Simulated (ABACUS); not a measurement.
# HfRu (Pm-3m) in ABACUS: equation of state

How stiff is HfRu in PBE, and what volume does it want? The cell is scaled to several volumes.

Program: ABACUS 3.10.1. These are calculated values, not measurements. Logs are shortened: lines on timing, memory, paths and dates and some standing lists are left out, and cuts for length are marked.

**1. The structure**

Symmetry: Pm-3m, No. 221, cubic system. The conventional cell has a = 3.233 Å, b = 3.233 Å, c = 3.233 Å, α = 90.00°, β = 90.00°, γ = 90.00°. Around Hf (site symmetry m-3m) lie 8 Ru at 2.80 Å. Ru (site symmetry m-3m) is surrounded by 8 Hf at 2.80 Å.

**2. Equation of state, PBE, 15.88 Å³/atom (volume scaled by 0.94)**

The input, INPUT:

```
INPUT_PARAMETERS
suffix              HfRu
calculation         scf
basis_type          pw
pseudo_dir          ./
symmetry            1
dft_functional      pbe
ecutwfc             84
pseudo_rcut         10
nspin               1
nbands              18
ks_solver           dav
smearing_method     fd
smearing_sigma      0.00367493
scf_thr             1e-08
scf_nmax            100
mixing_type         broyden
mixing_beta         0.7
cal_force           1
cal_stress          1
kpar                4
```

The input, STRU:

```
ATOMIC_SPECIES
Hf 178.4900 Hf.upf
Ru 101.0700 Ru.upf

LATTICE_CONSTANT
1.8897261246

LATTICE_VECTORS
3.1670018895 0.0000000000 0.0000000000
0.0000000000 3.1670018895 0.0000000000
0.0000000000 0.0000000000 3.1670018895

ATOMIC_POSITIONS
Direct

Hf
0.0
1
0.0000000000 0.0000000000 0.0000000000 1 1 1

Ru
0.0
1
0.5000000000 0.5000000000 0.5000000000 1 1 1
```

The input, KPT:

```
K_POINTS
0
Gamma
8 8 8 0 0 0
```

Potentials or basis: PseudoDojo NC SR 0.4.1 PBE standard, plane waves.

The run is started by

```sh
> OMP_NUM_THREADS=1 mpirun -np 4 abacus > log
```

running log:

```text
ABACUS v3.10.1

               Atomic-orbital Based Ab-initio Computation at UStc

 ------------------------------------------------------------------------------------

 READING GENERAL INFORMATION
                           global_out_dir = OUT.HfRu/
                           global_in_card = INPUT
                               pseudo_dir = ./
                              orbital_dir =
                                    DSIZE = 4
                                    GSIZE = 1

 READING UNITCELL INFORMATION
                                    ntype = 2
                  lattice constant (Bohr) = 1.88973
              lattice constant (Angstrom) = 1

 READING ATOM TYPE 1
                               atom label = Hf
                      L=0, number of zeta = 1
                      L=1, number of zeta = 1
                      L=2, number of zeta = 1
             number of atom for this type = 1

 READING ATOM TYPE 2
                               atom label = Ru
                      L=0, number of zeta = 1
                      L=1, number of zeta = 1
                      L=2, number of zeta = 1
             number of atom for this type = 1

                        TOTAL ATOM NUMBER = 2
DIRECT COORDINATES
    atom                   x                   y                   z     mag                  vx                  vy                  vz
taud_Hf1            0.0000000000        0.0000000000        0.0000000000  0.0000        0.0000000000        0.0000000000        0.0000000000
taud_Ru1            0.5000000000        0.5000000000        0.5000000000  0.0000        0.0000000000        0.0000000000        0.0000000000

                          Volume (Bohr^3) = 214.359
                             Volume (A^3) = 31.7647

 Lattice vectors: (Cartesian coordinate: in unit of a_0)
               +3.167                  +0                  +0
                   +0              +3.167                  +0
                   +0                  +0              +3.167
 Reciprocal vectors: (Cartesian coordinate: in unit of 2 pi/a_0)
            +0.315756                  -0                  +0
                   -0           +0.315756                  -0
                   +0                  -0           +0.315756
 The esolver type has been set to : ksdft_pw

                PAO radial cut off (Bohr) = 10

 Read in pseudopotential file is Hf.upf
                     pseudopotential type = NC
          exchange-correlation functional = PBE
                 nonlocal core correction = 1
                        valence electrons = 12
                                     lmax = 3
                           number of zeta = 4
                     number of projectors = 8
                           L of projector = 0
                           L of projector = 0
                           L of projector = 1
                           L of projector = 1
                           L of projector = 2
                           L of projector = 2
                           L of projector = 3
                           L of projector = 3
                PAO radial cut off (Bohr) = 10

 Read in pseudopotential file is Ru.upf
                     pseudopotential type = NC
          exchange-correlation functional = PBE
                 nonlocal core correction = 1
                        valence electrons = 16
                                     lmax = 2
                           number of zeta = 4
                     number of projectors = 6
                           L of projector = 0
                           L of projector = 0
                           L of projector = 1
                           L of projector = 1
                           L of projector = 2
                           L of projector = 2
     initial pseudo atomic orbital number = 20

 SETUP THE ELECTRONS NUMBER
            electron number of element Hf = 12
      total electron number of element Hf = 12
            electron number of element Ru = 16
      total electron number of element Ru = 16
            AUTOSET number of electrons:  = 28
                           occupied bands = 14
                                   NBANDS = 18
                                   NLOCAL = 18

%%%%%%%%%%%%%%%%%%%%%%%%%%%%%%%%%%%%%%%%%%%%%%%%%%%%%%%%%%%%%%%%%%%%%%%%%%%%%%%%%%%%%%%%%%%%%%%%%%%%%%%%%%
 Warning: the number of valence electrons in pseudopotential > 4 for Hf: [Xe] 4f14 5d2 6s2
 Warning: the number of valence electrons in pseudopotential > 8 for Ru: [Kr] 4d7 5s1
 Pseudopotentials with additional electrons can yield (more) accurate outcomes, but may be less efficient.
 If you're confident that your chosen pseudopotential is appropriate, you can safely ignore this warning.
%%%%%%%%%%%%%%%%%%%%%%%%%%%%%%%%%%%%%%%%%%%%%%%%%%%%%%%%%%%%%%%%%%%%%%%%%%%%%%%%%%%%%%%%%%%%%%%%%%%%%%%%%%

 SETUP THE PLANE WAVE BASIS
 energy cutoff for charge/potential (unit:Ry) = 336
            fft grid for charge/potential = [ 36, 36, 36 ]
                        fft grid division = [ 1, 1, 1 ]
        big fft grid for charge/potential = [ 36, 36, 36 ]
                                     nbxx = 46656
                                     nrxx = 46656

 SETUP PLANE WAVES FOR CHARGE/POTENTIAL
                    number of plane waves = 22143
                         number of sticks = 949

 PARALLEL PW FOR CHARGE/POTENTIAL
     PROC   COLUMNS(POT)             PW
        1            949          22143
 --------------- sum -------------------
        1            949          22143
                            number of |g| = 256
                                  max |g| = 30.3094
                                  min |g| = 0

----------- Double Check Mixing Parameters Begin ------------
mixing_type: broyden
mixing_beta: 0.7
mixing_gg0: 1
mixing_gg0_min: 0.1
mixing_ndim: 8
----------- Double Check Mixing Parameters End ------------

 LATTICE VECTORS: (CARTESIAN COORDINATE: IN UNIT OF A0)
               +3.167                  +0                  +0
                   +0              +3.167                  +0
                   +0                  +0              +3.167
                       right hand lattice = 1
                                   NORM_A = 3.167
                                   NORM_B = 3.167
                                   NORM_C = 3.167
                           ALPHA (DEGREE) = 90
                           BETA  (DEGREE) = 90
                           GAMMA (DEGREE) = 90

 The lattice vectors have been changed (STRU_SIMPLE.cif)

(for optimal symmetric configuration:)
                             BRAVAIS TYPE = 1
                     BRAVAIS LATTICE NAME = 01. Cubic P (simple)
                                    ibrav = 1
                                    IBRAV = 1
                                  BRAVAIS = SIMPLE CUBIC
                       LATTICE CONSTANT A = 3.167
Original cell was already a primitive cell.
                        ROTATION MATRICES = 48
              PURE POINT GROUP OPERATIONS = 48
                   SPACE GROUP OPERATIONS = 48
                              POINT GROUP = O_h
               POINT GROUP IN SPACE GROUP = O_h

 SETUP K-POINTS
                                    nspin = 1
                   Input type of k points = Monkhorst-Pack(Gamma)
                                   nkstot = 512
                       right hand lattice = 1
(for reciprocal lattice: )
                             BRAVAIS TYPE = 1
                     BRAVAIS LATTICE NAME = 01. Cubic P (simple)
                                    ibrav = 1
                       right hand lattice = 1
(for k-lattice: )
                             BRAVAIS TYPE = 1
                     BRAVAIS LATTICE NAME = 01. Cubic P (simple)
                                    ibrav = 1
                       right hand lattice = 1
                        ROTATION MATRICES = 48
                               nkstot_ibz = 35
K-POINTS REDUCTION ACCORDING TO SYMMETRY
     IBZ    DIRECT_X    DIRECT_Y    DIRECT_Z  WEIGHT  ibz2bz
       1  0.00000000  0.00000000  0.00000000  0.0020       0
       2  0.12500000  0.00000000  0.00000000  0.0117       1
       3  0.25000000  0.00000000  0.00000000  0.0117       2
       4  0.37500000  0.00000000  0.00000000  0.0117       3
       5  0.50000000  0.00000000  0.00000000  0.0059       4
       6  0.12500000  0.12500000  0.00000000  0.0234       9
[... 22 lines left out ...]
      29  0.37500000  0.37500000  0.25000000  0.0469     155
      30  0.50000000  0.37500000  0.25000000  0.0469     156
[... 5 further k points ...]

                               nkstot now = 35
[... K-POINTS DIRECT COORDINATES: 35 rows ...]

           k-point number in this process = 9
       minimum distributed K point number = 8
[... stars of the k points ...]

[... K-POINTS CARTESIAN COORDINATES: 9 rows ...]

[... K-POINTS DIRECT COORDINATES: 9 rows ...]

 SETUP PLANE WAVES FOR WAVE FUNCTIONS
     energy cutoff for wavefunc (unit:Ry) = 84
              fft grid for wave functions = [ 36, 36, 36 ]
                    number of plane waves = 3287
                         number of sticks = 277

 PARALLEL PW FOR WAVE FUNCTIONS
     PROC   COLUMNS(POT)             PW
        1            277           3287
 --------------- sum -------------------
        1            277           3287

 SETUP NONLOCAL PSEUDOPOTENTIALS IN PLANE WAVE BASIS
 Hf non-local projectors:
 projector 1 L=0
 projector 2 L=0
 projector 3 L=1
 projector 4 L=1
 projector 5 L=2
 projector 6 L=2
 projector 7 L=3
 projector 8 L=3
 Ru non-local projectors:
 projector 1 L=0
 projector 2 L=0
 projector 3 L=1
 projector 4 L=1
 projector 5 L=2
 projector 6 L=2
      TOTAL NUMBER OF NONLOCAL PROJECTORS = 50

 Init Non-Local PseudoPotential table :
 Init Non-Local-Pseudopotential done.

                                     npwx = 2809

 Make real space PAO into reciprocal space.
       max mesh points in Pseudopotential = 1001
     dq(describe PAO in reciprocal space) = 0.01
                                    max q = 1104

 number of pseudo atomic orbitals for Hf is 4
WARNING: norm of atomic wavefunction # 3 of atomic type Hf is 0.999757, renormalized
WARNING: norm of atomic wavefunction # 4 of atomic type Hf is 0.999781, renormalized

 number of pseudo atomic orbitals for Ru is 4
WARNING: norm of atomic wavefunction # 3 of atomic type Ru is 0.999995, renormalized
WARNING: norm of atomic wavefunction # 4 of atomic type Ru is 0.999648, renormalized

 -------------------------------------------
 SELF-CONSISTENT
 -------------------------------------------
                                 init_chg = atomic

 PW ALGORITHM --------------- ION=   1  ELEC=   1--------------------------------

 Density error is 0.285516104465
                          Error Threshold = 0.01
----------------------------------------------------------
     Energy           Rydberg                 eV
----------------------------------------------------------
 E_KohnSham     -314.9541148847      -4285.1705709788
 E_Harris       -320.4092524740      -4359.3915255673
 E_Fermi        1.5712059664         21.3773538753
----------------------------------------------------------
[... 75 lines left out ...]
 Density error is 1.18035236986e-09
                          Error Threshold = 1.2916775285e-10
----------------------------------------------------------
     Energy           Rydberg                 eV
----------------------------------------------------------
 E_KohnSham     -315.0935359859      -4287.0674923758
 E_KS(sigma->0) -315.0932140174      -4287.0631117703
 E_Harris       -315.0938906176      -4287.0723173884
 E_band         -12.0757806502       -164.2994246415
 E_one_elec     -56.7360367590       -771.9333818599
 E_Hartree      45.6399038871        620.9627490363
 E_xc           -62.9075746845       -855.9014630701
 E_Ewald        -241.0891844925      -3280.1866352711
 E_entropy(-TS) -0.0006439369        -0.0087612111
 E_descf        0.0000000000         0.0000000000
 E_exx          0.0000000000         0.0000000000
 E_Fermi        1.5355916769         20.8927966066
----------------------------------------------------------

 charge density convergence is achieved
 final etot is -4287.0674924 eV
 EFERMI = 20.892796607 eV

 STATE ENERGY(eV) AND OCCUPATIONS    NSPIN == 1
 1/9 kpoint (Cartesian) = 0.0000 0.0000 0.0000 (2801 pws)
       1       -51.9247     0.00390625
       2       -40.9754     0.00390625
       3       -21.9243     0.00390625
       4       -21.9243     0.00390625
       5       -21.9243     0.00390625
       6       -9.50146     0.00390625
[... 10 lines left out ...]
      17        26.8715    4.58166e-55
      18        26.8715    4.58166e-55
[... 83 lines left out ...]
       2       -40.9702      0.0468750
       3       -21.9403      0.0468750
       4       -21.9340      0.0468750
       5       -21.9198      0.0468750
       6       -9.58722      0.0468750
[... 10 lines left out ...]
      17        24.5026    2.07458e-33
      18        24.7395    1.81449e-35

[... levels at 3 further k points ...]

------------------------------------------------------------------------------------------
 TOTAL-FORCE (eV/Angstrom)
------------------------------------------------------------------------------------------
                       Hf1         0.0000000000         0.0000000000         0.0000000000
                       Ru1         0.0000000000         0.0000000000         0.0000000000
------------------------------------------------------------------------------------------

----------------------------------------------------------------
 TOTAL-STRESS (KBAR)
----------------------------------------------------------------
       175.4457449127        -0.0000000000        -0.0000000000
        -0.0000000000       175.4457449127        -0.0000000000
         0.0000000000        -0.0000000000       175.4457449127
----------------------------------------------------------------
 TOTAL-PRESSURE: 175.445745 KBAR

 --------------------------------------------
 !FINAL_ETOT_IS -4287.0674923758197110 eV
 --------------------------------------------
```

Wall time 3.2 s (4 MPI ranks of AMD EPYC 9R45 (Zen 5), shared host); peak memory 0.36 GiB.

Results:

* Free energy: -4287.0675 eV
* Pressure: 17.5 GPa
* Band gap on the k mesh: none (metal or under the smearing width)

**3. Equation of state, PBE, 16.22 Å³/atom (volume scaled by 0.96)**

INPUT is that of step 2.

Changes to STRU since step 2:

```diff
@@ -8,5 +8,5 @@
 LATTICE_VECTORS
-3.1670018895 0.0000000000 0.0000000000
-0.0000000000 3.1670018895 0.0000000000
-0.0000000000 0.0000000000 3.1670018895
+3.1893054545 0.0000000000 0.0000000000
+0.0000000000 3.1893054545 0.0000000000
+0.0000000000 0.0000000000 3.1893054545
```

KPT is that of step 2.

Potentials or basis: PseudoDojo NC SR 0.4.1 PBE standard, plane waves.

The run is started by

```sh
> OMP_NUM_THREADS=1 mpirun -np 4 abacus > log
```

Run time: 3.1 s. Hardware: 4 MPI ranks of AMD EPYC 9R45 (Zen 5), shared host; peak memory 0.36 GiB.

It converged, with:

```yaml
Free_energy: -4287.1303 eV
Pressure: 12.2 GPa
Band_gap_on_the_k_mesh: none (metal or under the smearing width)
```

**4. Equation of state, PBE, 16.56 Å³/atom (volume scaled by 0.98)**

INPUT is that of step 3.

Changes to STRU since step 3:

```diff
@@ -8,5 +8,5 @@
 LATTICE_VECTORS
-3.1893054545 0.0000000000 0.0000000000
-0.0000000000 3.1893054545 0.0000000000
-0.0000000000 0.0000000000 3.1893054545
+3.2113013596 0.0000000000 0.0000000000
+0.0000000000 3.2113013596 0.0000000000
+0.0000000000 0.0000000000 3.2113013596
```

KPT is that of step 3.

The run is started by

```sh
> OMP_NUM_THREADS=1 mpirun -np 4 abacus > log
```

It took 3.2 s on 4 MPI ranks of AMD EPYC 9R45 (Zen 5), shared host; peak memory 0.36 GiB.

It converged, with:

```
Free energy            : -4287.1716 eV
Pressure               : 7.4 GPa
Band gap on the k mesh : none (metal or under the smearing width)
```

**5. Equation of state, PBE, 16.90 Å³/atom**

INPUT is that of step 4.

Changes to STRU since step 4:

```diff
@@ -8,5 +8,5 @@
 LATTICE_VECTORS
-3.2113013596 0.0000000000 0.0000000000
-0.0000000000 3.2113013596 0.0000000000
-0.0000000000 0.0000000000 3.2113013596
+3.2330000000 0.0000000000 0.0000000000
+0.0000000000 3.2330000000 0.0000000000
+0.0000000000 0.0000000000 3.2330000000
```

KPT is that of step 4.

The run is started by

```sh
> OMP_NUM_THREADS=1 mpirun -np 4 abacus > log
```

It took 3.1 s on 4 MPI ranks of AMD EPYC 9R45 (Zen 5), shared host; peak memory 0.36 GiB.

It converged, with:

```
Free energy            : -4287.1933 eV
Pressure               : 2.9 GPa
Band gap on the k mesh : none (metal or under the smearing width)
```

**6. Equation of state, PBE, 17.23 Å³/atom (volume scaled by 1.02)**

INPUT is that of step 5.

Changes to STRU since step 5:

```diff
@@ -8,5 +8,5 @@
 LATTICE_VECTORS
-3.2330000000 0.0000000000 0.0000000000
-0.0000000000 3.2330000000 0.0000000000
-0.0000000000 0.0000000000 3.2330000000
+3.2544112200 0.0000000000 0.0000000000
+0.0000000000 3.2544112200 0.0000000000
+0.0000000000 0.0000000000 3.2544112200
```

KPT is that of step 5.

Potentials or basis: PseudoDojo NC SR 0.4.1 PBE standard, plane waves.

The run is started by

```sh
> OMP_NUM_THREADS=1 mpirun -np 4 abacus > log
```

Wall time 3.2 s (4 MPI ranks of AMD EPYC 9R45 (Zen 5), shared host); peak memory 0.36 GiB.

The run converged. Its results:

| Property | Result |
| --- | --- |
| Free energy | -4287.1972 eV |
| Pressure | -1.1 GPa |
| Band gap on the k mesh | none (metal or under the smearing width) |

**7. Equation of state, PBE, 17.57 Å³/atom (volume scaled by 1.04)**

INPUT is that of step 6.

Changes to STRU since step 6:

```diff
@@ -8,5 +8,5 @@
 LATTICE_VECTORS
-3.2544112200 0.0000000000 0.0000000000
-0.0000000000 3.2544112200 0.0000000000
-0.0000000000 0.0000000000 3.2544112200
+3.2755443526 0.0000000000 0.0000000000
+0.0000000000 3.2755443526 0.0000000000
+0.0000000000 0.0000000000 3.2755443526
```

KPT is that of step 6.

The run is started by

```sh
> OMP_NUM_THREADS=1 mpirun -np 4 abacus > log
```

Wall time 3.6 s (4 MPI ranks of AMD EPYC 9R45 (Zen 5), shared host); peak memory 0.36 GiB.

The run converged. Its results:

```yaml
Free_energy: -4287.1850 eV
Pressure: -4.7 GPa
Band_gap_on_the_k_mesh: none (metal or under the smearing width)
```

**8. Equation of state, PBE, 17.91 Å³/atom (volume scaled by 1.06)**

INPUT is that of step 7.

Changes to STRU since step 7:

```diff
@@ -8,5 +8,5 @@
 LATTICE_VECTORS
-3.2755443526 0.0000000000 0.0000000000
-0.0000000000 3.2755443526 0.0000000000
-0.0000000000 0.0000000000 3.2755443526
+3.2964082549 0.0000000000 0.0000000000
+0.0000000000 3.2964082549 0.0000000000
+0.0000000000 0.0000000000 3.2964082549
```

KPT is that of step 7.

The run is started by

```sh
> OMP_NUM_THREADS=1 mpirun -np 4 abacus > log
```

Wall time 3.5 s (4 MPI ranks of AMD EPYC 9R45 (Zen 5), shared host); peak memory 0.36 GiB.

Results (log left out):

```yaml
Free_energy: -4287.1585 eV
Pressure: -7.9 GPa
Band_gap_on_the_k_mesh: none (metal or under the smearing width)
```

**9. Equation of state, PBE**

Potentials or basis: PseudoDojo NC SR 0.4.1 PBE standard, plane waves.

No new run: the results of the series are fitted here.

Results:

```yaml
Equilibrium_volume: 17.14 Å³/atom
Bulk_modulus: 198 GPa
Pressure_derivative_of_the_bulk_modulus: 4.0
```

Energy against volume, from the lowest point:
| volume (Å³/atom) | energy (meV/atom) |
| --- | --- |
| 15.882 | 64.84 |
| 16.220 | 33.44 |
| 16.558 | 12.79 |
| 16.896 | 1.95 |
| 17.234 | 0.00 |
| 17.572 | 6.07 |
| 17.910 | 19.36 |

Spin-orbit coupling is left out, which matters for the levels of Hf. Zero-point motion and thermal expansion aren't in these numbers.
